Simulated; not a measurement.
La3In:

```
CELL_PARAMETERS angstrom
5.11000 0.00000 0.00000
0.00000 5.11000 0.00000
0.00000 0.00000 5.11000
ATOMIC_POSITIONS crystal
La 0.50000 0.50000 0.00000
La 0.50000 0.00000 0.50000
La 0.00000 0.50000 0.50000
In 0.00000 0.00000 0.00000
```

Base run:

* Program: an electronic-structure code
* Functional: r2SCAN
* Potentials or basis: all-electron LAPW, scalar-relativistic
* Cutoff: 121 eV (chosen from the basis error)
* Basis error allowed: 0.002 eV/atom
* k mesh: 5 × 5 × 5
* Occupations: fermi-dirac, width 0.05 eV
* Spin: no spin polarisation

Its results: pressure -0.7 GPa.

The run is repeated on the same cell with these changes: functional from r2SCAN to PBEsol. What comes out?

Pressure -3.1 GPa.

Of two timed runs behind this (inputs of 4 atoms), the shorter took 3.8 s of wall time and the longer 5.4 s, on 4 threads of Intel Xeon 6975P-C (Granite Rapids). The hosts were shared, and the program was a development build.
